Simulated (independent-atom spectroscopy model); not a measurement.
# CdP2: spectra and optical constants from atomic data

Ahead of a measurement on CdP2, estimate its X-ray refractive index, its fluorescence spectrum, its electron mean free paths and its core-loss edges.

The numbers are computed with independent-atom spectroscopy model (version 2): independent atoms, textbook formulas over atomic cross sections; no chemical shifts or fine structure; level and line energies, yields and scattering factors come from tables.

### 1 What is given

* formula: CdP2
* density: 4.183 g/cm³ (from a deposited cell)
* molar mass: 174.36 g/mol
* atoms per volume: 43.3 per nm³

```csv
element,atoms (%),mass (%)
Cd,33.3,64.5
P,66.7,35.5
```

### 2 Optical constants in the X-ray range

Model: refractive index n = 1 - delta + i beta from Henke atomic scattering factors, independent atoms (rough under about 100 eV); 1/e length of the intensity, critical angle sqrt(2 delta) where beta is under 0.3 delta.

Settings:

```json
{
  "elements": ["Cd", "P"],
  "counts": [1, 2],
  "density": 4.183,
  "photon_energy": [58.8, 183.3, 277.0, 673.0, 1760.0, 2620.0, 2984.3, 5414.7, 8047.8, 22162.9]
}
```

Units: density in g/cm³, photon_energy in eV.

The script writes no log. Its result record:

```text
{
  "status": "converged",
  "delta": [0.048447, 0.0075571, 0.0048705, 0.0011868, 0.00022058, 0.00010179, 7.834e-05, 2.6399e-05, 1.2112e-05, 1.555e-06],
  "beta": [0.043295, 0.0061228, 0.0027595, 0.0006986, 3.4479e-05, 1.682e-05, 1.0356e-05, 3.7218e-06, 8.6133e-07, 1.8698e-08],
  "attenuation_length [um]": [0.038756, 0.087911, 0.12908, 0.20985, 1.6259, 2.2389, 3.1926, 4.8959, 14.233, 238.09],
  "critical_angle [deg]": ["-", "-", "-", "-", 1.2034, 0.81751, 0.71718, 0.41632, 0.282, 0.10104],
  "electron_density [1/A^3]": 1.1268
}
```

As a table, with the wavelength and the ratio β/δ:

```csv
energy (eV),λ (nm),δ,β,β/δ,1/e length (μm)
58.800,21.09,0.0484,0.0433,0.89,0.0388
183.30,6.764,0.00756,0.00612,0.81,0.0879
277.00,4.476,0.00487,0.00276,0.57,0.129
673.00,1.842,0.00119,6.99e-04,0.59,0.210
1760.0,0.7045,2.21e-04,3.45e-05,0.16,1.63
2620.0,0.4732,1.02e-04,1.68e-05,0.17,2.24
2984.3,0.4155,7.83e-05,1.04e-05,0.13,3.19
5414.7,0.2290,2.64e-05,3.72e-06,0.14,4.90
8047.8,0.1541,1.21e-05,8.61e-07,0.071,14.2
22163,0.05594,1.55e-06,1.87e-08,0.012,238
```

### 3 Fluorescence lines

Model: primary fluorescence of a thick sample under monochromatic X-rays (Sherman equation, cascade cross sections of xraylib); no secondary enhancement or detector response; lines over 1 keV and 0.3 percent, close pairs merged; depth is the 1/e depth of the way in and out.

Settings:

```json
{
  "elements": ["Cd", "P"],
  "counts": [1, 2],
  "density": 4.183,
  "photon_energy": 8.048,
  "incidence_angle": 45,
  "take_off_angle": 45
}
```

Units: density in g/cm³, photon_energy in keV, incidence_angle in degrees, take_off_angle in degrees.

The script writes no log. Its result record:

```text
{
  "status": "converged",
  "line_element": ["P", "P", "Cd", "Cd", "Cd", "Cd", "Cd", "Cd", "Cd", "Cd", "Cd"],
  "line_name": ["Ka1+2", "Kb1+3", "Ll", "Ln", "La1+2", "Lb1", "Lb3+4", "Lb6", "Lb2+15", "Lg1", "Lg2+3"],
  "line_energy [keV]": [2.0099, 2.1356, 2.7673, 2.9568, 3.1331, 3.3165, 3.3886, 3.4299, 3.5282, 3.7177, 3.9511],
  "line_intensity [% of strongest]": [27.668, 1.3992, 2.8969, 1.1483, 100.0, 49.418, 14.983, 0.86757, 12.752, 3.6122, 1.7504],
  "line_depth [um]": [1.3927, 1.5843, 1.5649, 1.7919, 2.0162, 2.26, 2.3581, 2.4148, 2.5509, 1.6042, 1.484]
}
```

Spectrum (XRF); heights are relative areas.

```
  P Kα1+2 2.010      27.7 #########
  P Kβ1+3 2.136      1.40 
    Cd Lℓ 2.767      2.90 #
    Cd Lη 2.957      1.15 
 Cd Lα1+2 3.133       100 ################################
   Cd Lβ1 3.317      49.4 ################
 Cd Lβ3+4 3.389      15.0 #####
   Cd Lβ6 3.430     0.868 
Cd Lβ2+15 3.528      12.8 ####
   Cd Lγ1 3.718      3.61 #
 Cd Lγ2+3 3.951      1.75 #
```
(% of the strongest)

### 4 Electron mean free paths

Model: electron mean free paths: inelastic by TPP-2M with the stated gap parameter, elastic and transport from Dirac partial-wave cross sections of free atoms, attenuation length as the inelastic path times 1 - 0.738 albedo.

Settings:

```json
{
  "elements": ["Cd", "P"],
  "counts": [1, 2],
  "density": 4.183,
  "electron_energy": [100.0, 200.0, 500.0, 532.0, 1150.0, 5000.0, 8000.0, 10000.0],
  "valence_electrons": 22,
  "tpp_gap_parameter": 0.0
}
```

Units: density in g/cm³, electron_energy in eV, tpp_gap_parameter in eV.

The script writes no log. Its result record:

```text
{
  "status": "converged",
  "inelastic [nm]": [0.51213, 0.69206, 1.238, 1.2935, 2.2962, 7.528, 11.18, 13.516],
  "elastic [nm]": [0.38846, 0.55868, 0.90509, 0.93751, 1.4644, 3.7618, 5.2666, 6.1713],
  "transport [nm]": [0.89622, 1.6145, 3.7255, 3.9931, 9.9733, 78.751, 163.22, 230.54],
  "albedo": [0.36364, 0.30004, 0.24943, 0.24468, 0.18715, 0.087253, 0.064105, 0.055379],
  "attenuation_length [nm]": [0.37469, 0.53882, 1.0101, 1.0599, 1.9791, 7.0433, 10.651, 12.963],
  "plasmon_energy [eV]": 20.922
}
```

```csv
energy (eV),inelastic (nm),elastic (nm),transport (nm),3 × attenuation length (nm)
100.0,0.512,0.388,0.896,1.12
200.0,0.692,0.559,1.61,1.62
500.0,1.24,0.905,3.73,3.03
532.0,1.29,0.938,3.99,3.18
1150,2.30,1.46,9.97,5.94
5000,7.53,3.76,78.8,21.1
8000,11.2,5.27,163,32.0
10000,13.5,6.17,231,38.9
```

### 5 EELS edges

Model: core-loss signal of a thin specimen = atoms x partial cross section (first Born, Dirac-Hartree-Slater continuum), each subshell from its own tabulated edge; single scattering, no white lines; K, p, d and f edges from 35 to 3200 eV, the lower partner alone where a pair is split widely.

Settings:

```json
{
  "elements": ["Cd", "P"],
  "counts": [1, 2],
  "density": 4.183,
  "beam_energy": 80,
  "collection_angle": 50,
  "window": 200
}
```

Units: density in g/cm³, beam_energy in keV, collection_angle in mrad, window in eV.

The script writes no log. Its result record:

```text
{
  "status": "converged",
  "edge_element": ["Cd", "P", "Cd", "Cd", "P"],
  "edge_name": ["N23", "L23", "M45", "M23", "K"],
  "edge_energy [eV]": [63.9, 135.3, 405.2, 618.4, 2145.5],
  "edge_cross_section [b]": [119990.0, 156750.0, 46415.0, 5944.8, 218.15],
  "edge_signal [% of strongest]": [38.275, 100.0, 14.805, 1.8963, 0.13917]
}
```

Spectrum (EELS); heights are relative areas.

```
Cd N23 63.90      38.3 ############################
 P L23 135.3       100 ################################
Cd M45 405.2      14.8 ########################
Cd M23 618.4      1.90 ###############
    P K 2146     0.139 ###
```
(bars on a logarithmic scale, % of the strongest)

### 6 Results

| quantity | value |
| --- | --- |
| δ, β at 22163 eV | 1.55e-06, 1.87e-08 |
| 1/e length at 22163 eV | 238 μm |
| critical angle there | 0.101° |
| strongest fluorescence line | Cd Lα1+2, 3.133 keV |
| depth of that line | 2.02 μm |
| inelastic path at 1150 eV | 2.30 nm |
| attenuation length there | 1.98 nm |
| free-electron plasmon energy | 20.9 eV |
| strongest loss edge | P L23, 135.3 eV |

From 58.80 to 22163 eV the 1/e length grows by a factor of 6100. In the fluorescence the strongest is Cd Lα1+2 at 3.133 keV; Cd gives 87 % of the summed signal with 33 % of the atoms. At 1150 eV, 95 % of a signal at normal exit comes from the top 5.9 nm (three attenuation lengths). Above that the inelastic path grows about as energy to the power 0.82. With the gap parameter at zero the paths are too short if the compound is an insulator. In the loss spectrum the strongest is P L23 at 135.3 eV; P gives 65 % of the summed signal with 67 % of the atoms. The table's P 2p level lies about 5 eV above that of elemental phosphorus. These are estimates from free-atom data; close to edges a real sample differs.
